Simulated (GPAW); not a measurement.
A run of GPAW 26.7.0 is set up as follows.

File run.py:

```python
from ase import Atoms
from ase.dft.bandgap import bandgap
from ase.io import write
from ase.units import GPa
from gpaw import GPAW, PW

atoms = Atoms(['Ni', 'Ni', 'Ni', 'Si', 'Mg', 'Mg'],
              cell=[[2.474346759, 1.4285647674, 3.6550155057],
                    [-2.474346759, 1.4285647674, 3.6550155057],
                    [0.0, -2.8571295347, 3.6550155057]],
              scaled_positions=[[0.0, 0.5, 0.5],
                                [0.5, 0.0, 0.5],
                                [0.5, 0.5, 0.0],
                                [0.5, 0.5, 0.5],
                                [0.874689, 0.874689, 0.874689],
                                [0.125311, 0.125311, 0.125311]],
              pbc=True)
atoms.set_initial_magnetic_moments([1.0, 1.0, 1.0, 0.0, 0.0, 0.0])

calc = GPAW(mode=PW(800),
            xc='LDA',
            kpts={'size': (5, 5, 5), 'gamma': True},
            occupations={'name': 'fermi-dirac', 'width': 0.05},
            nbands=60,
            convergence={'density': 1e-05, 'energy': 1e-05},
            maxiter=150,
            txt='gpaw.txt')
atoms.calc = calc
energy = atoms.get_potential_energy()
forces = atoms.get_forces()
stress = atoms.get_stress()
calc.write('gs.gpw')
write('result.traj', atoms)
print(f'Energy: {energy:.6f} eV')
print('Forces (eV/A):')
print(forces.round(4))
print('Stress (GPa):', (stress / GPa).round(3))
print('Moments:', calc.get_magnetic_moments().round(3))
print('Fermi level:', round(calc.get_fermi_level(), 4), 'eV')
print(f'Gap: {bandgap(calc)[0]:.4f} eV, direct: {bandgap(calc, direct=True)[0]:.4f} eV')

path = atoms.cell.bandpath('GLB1,BZGX,QFP1Z,LP', npoints=60, eps=1e-4)
bs_calc = calc.fixed_density(kpts=path, symmetry='off', nbands=83,
                             convergence={'bands': 'CBM+6.0', 'eigenstates': 1e-6}, txt='bands.txt')
bs = bs_calc.band_structure()
bs.write('bs.json')
print(f'Gap on the path: {bandgap(bs_calc)[0]:.4f} eV')
```

Potentials or basis: the program's PAW data sets (release 1.2.1) made for this functional, pw.

The run is started by

```console
$ OMP_NUM_THREADS=1 python run.py
```

What does it give for the net moment?

0.00 μB per cell.

Predict the largest force.

0.034 eV/Å.

Predict the band gap along the path.

none (metal or under the smearing width).

Levels at the corners of the path, in eV from the Fermi level:
Spin up:
```csv
point,band 34,band 35,band 36,band 37,band 38,band 39
Γ,-0.95,-0.95,-0.07,0.78,2.16,2.63
L,-0.95,-0.43,-0.36,0.56,1.18,1.91
B1,-1.25,-0.94,-0.65,1.26,1.64,2.90
B,-1.25,-0.94,-0.65,1.26,1.64,2.90
Z,-0.94,-0.79,-0.79,-0.07,1.44,1.44
Γ,-0.95,-0.95,-0.07,0.78,2.16,2.63
X,-1.27,-0.87,-0.52,-0.12,1.53,3.92
Q,-1.27,-0.87,-0.52,-0.12,1.53,3.92
F,-1.15,-0.95,-0.66,-0.10,0.49,5.66
P1,-1.14,-0.90,-0.55,0.40,2.14,3.22
Z,-0.94,-0.79,-0.79,-0.07,1.44,1.44
L,-0.95,-0.43,-0.36,0.56,1.18,1.91
P,-1.14,-0.90,-0.55,0.40,2.14,3.22
```
Spin down:
```tsv
point	band 34	band 35	band 36	band 37	band 38	band 39
Γ	-0.95	-0.95	-0.07	0.78	2.16	2.63
L	-0.95	-0.43	-0.36	0.56	1.18	1.91
B1	-1.25	-0.94	-0.65	1.26	1.64	2.90
B	-1.25	-0.94	-0.65	1.26	1.64	2.90
Z	-0.94	-0.79	-0.79	-0.07	1.44	1.44
Γ	-0.95	-0.95	-0.07	0.78	2.16	2.63
X	-1.27	-0.87	-0.52	-0.12	1.53	3.92
Q	-1.27	-0.87	-0.52	-0.12	1.53	3.92
F	-1.15	-0.95	-0.66	-0.10	0.49	5.66
P1	-1.14	-0.90	-0.55	0.40	2.14	3.22
Z	-0.94	-0.79	-0.79	-0.07	1.44	1.44
L	-0.95	-0.43	-0.36	0.56	1.18	1.91
P	-1.14	-0.90	-0.55	0.40	2.14	3.22
```

Caveat: the stock nickel data set gives pressures a few GPa off other programs.

Timing: the LDA band structure behind this (6 atoms in its input) needed 8.6 min of wall time on one thread of Arm Neoverse V2. The host was shared with other jobs.
